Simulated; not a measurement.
GeS: short molecular dynamics at 900 K

Level of theory: DFT PBE, scalar-relativistic, plane waves, PAW. Settings: plane waves to 420 eV, k-mesh 2×2×1 (shifted by 0.5, 0.5, 0.0 steps), Fermi–Dirac smearing 0.078 eV. The mesh is coarse. No spin polarisation.

32 atoms, starting at 1.02 times the perfect crystal's volume (space group Pnma); Langevin thermostat at 900 K (friction 0.02 fs⁻¹), fixed cell; 62 steps of 3 fs. The run is short and not equilibrated.

First frame:

```xyz
32
Lattice="0.0000 -7.3842 4.4799 0.0000 7.3842 4.4799 -10.8519 0.0000 0.0000" Properties=species:S:1:pos:R:3 pbc="T T T"
Ge   -9.6649   -2.8128    5.1150
Ge   -9.3172    0.9092    0.6586
Ge   -9.4182    0.8141    4.9416
Ge   -9.4298    4.4898    5.1757
Ge   -1.2324    6.4001    3.9421
Ge   -1.2322    2.7195    3.8210
Ge   -1.3600   -4.6194    3.8589
Ge   -1.4182   -0.8736    3.8713
Ge   -6.8335   -0.8039    7.2639
Ge   -6.7961    2.6578    3.0053
Ge   -6.5026   -4.6590    3.0304
Ge   -6.7779   -1.0773    2.8944
Ge   -4.2436   -2.9011    6.1801
Ge   -4.1369    0.9069    1.5691
Ge   -3.9706    0.7740    6.0825
Ge   -4.2423   -2.6653    1.6340
S    -1.8013   -2.8959    6.8174
S    -1.6263    0.8919    2.2055
S    -1.5748    0.8869    6.8270
S    -1.5945   -2.6568    2.3219
S    -9.2355   -0.9389    6.6567
S    -9.2157    2.6941    2.1217
S    -8.9614    2.6321    6.4989
S    -9.1620   -0.9197    2.1495
S    -3.7794   -1.1104    4.5678
S    -3.8069   -4.5904    4.4638
S    -3.5231    2.7242    4.6519
S    -3.6648    6.4660    4.5522
S    -6.9747    4.7012    4.4480
S    -7.1175    0.9262    4.4997
S    -6.9328   -6.5723    4.4749
S    -7.1488   -2.8936    4.5114
```

- Mean temperature over the second half: 785 K
- Mean pressure over the second half (kinetic part included): 0.8 GPa
- Mean potential energy above the perfect crystal (relaxed, at volume ratio 1; besides heat the difference comes from the volume, 2 % larger, and the crystal's own forces of up to 0.15 eV/Å and pressure of 0.7 GPa; its own run had another smearing, without effect beside its gap): 121 meV/atom
- Mean-square drift of Ge from first to last step (mean shift of all atoms removed): 0.16 Å²
- Mean-square drift of S from first to last step (mean shift of all atoms removed): 0.12 Å²

Pair distribution functions g(r), second half of the run, up to half the cell's height:

| r (Å) | Ge-Ge | Ge-S | S-S |
| --- | --- | --- | --- |
| 2.05 | 0.0 | 0.0 | 0.0 |
| 2.15 | 0.0 | 0.1 | 0.0 |
| 2.25 | 0.0 | 1.2 | 0.0 |
| 2.35 | 0.0 | 3.7 | 0.0 |
| 2.45 | 0.0 | 4.5 | 0.0 |
| 2.55 | 0.0 | 3.2 | 0.0 |
| 2.65 | 0.0 | 2.8 | 0.0 |
| 2.75 | 0.0 | 1.2 | 0.0 |
| 2.85 | 0.0 | 0.8 | 0.0 |
| 2.95 | 0.3 | 0.5 | 0.0 |
| 3.05 | 0.3 | 0.6 | 0.2 |
| 3.15 | 0.7 | 0.8 | 0.6 |
| 3.25 | 0.9 | 1.4 | 0.9 |
| 3.35 | 1.1 | 1.2 | 1.9 |
| 3.45 | 0.9 | 1.1 | 2.6 |
| 3.55 | 1.1 | 1.0 | 3.0 |
| 3.65 | 3.2 | 1.4 | 3.5 |
| 3.75 | 2.2 | 0.6 | 2.3 |

Along the run (potential energy from its first value; pressure with the kinetic part):

| t (fs) | T (K) | ΔE_pot (meV/atom) | P (GPa) |
| --- | --- | --- | --- |
| 0.0 | 872 | 0.0 | 0.9 |
| 6.0 | 800 | 1.1 | 1.1 |
| 12.0 | 862 | 6.1 | 1.3 |
| 18.0 | 916 | 14.5 | 1.5 |
| 24.0 | 752 | 24.9 | 1.5 |
| 30.0 | 782 | 31.9 | 1.6 |
| 36.0 | 843 | 37.9 | 1.7 |
| 42.0 | 789 | 42.3 | 1.7 |
| 48.0 | 783 | 46.8 | 1.7 |
| 54.0 | 616 | 51.2 | 1.6 |
| 60.0 | 699 | 54.3 | 1.7 |
| 66.0 | 658 | 52.3 | 1.6 |
| 72.0 | 689 | 49.7 | 1.4 |
| 78.0 | 770 | 50.7 | 1.4 |
| 84.0 | 834 | 57.2 | 1.4 |
| 90.0 | 925 | 65.6 | 1.3 |
| 96.0 | 815 | 76.0 | 1.0 |
| 102.0 | 766 | 82.1 | 0.9 |
| 108.0 | 816 | 83.7 | 0.8 |
| 114.0 | 772 | 83.3 | 0.7 |
| 120.0 | 773 | 86.4 | 0.7 |
| 126.0 | 816 | 88.7 | 0.7 |
| 132.0 | 829 | 88.6 | 0.7 |
| 138.0 | 845 | 87.5 | 0.7 |
| 144.0 | 780 | 88.5 | 0.6 |
| 150.0 | 691 | 91.4 | 0.6 |
| 156.0 | 611 | 92.9 | 0.6 |
| 162.0 | 693 | 91.4 | 0.8 |
| 168.0 | 814 | 85.9 | 1.0 |
| 174.0 | 890 | 85.3 | 1.2 |
| 180.0 | 736 | 86.0 | 1.2 |
| 186.0 | 821 | 87.4 | 1.3 |

Cost: 1 run of about 52 core-minutes (earlier runs that led there not counted), on Intel Xeon Processor @ 2.50GHz (Skylake/Cascade Lake) (shared hosts).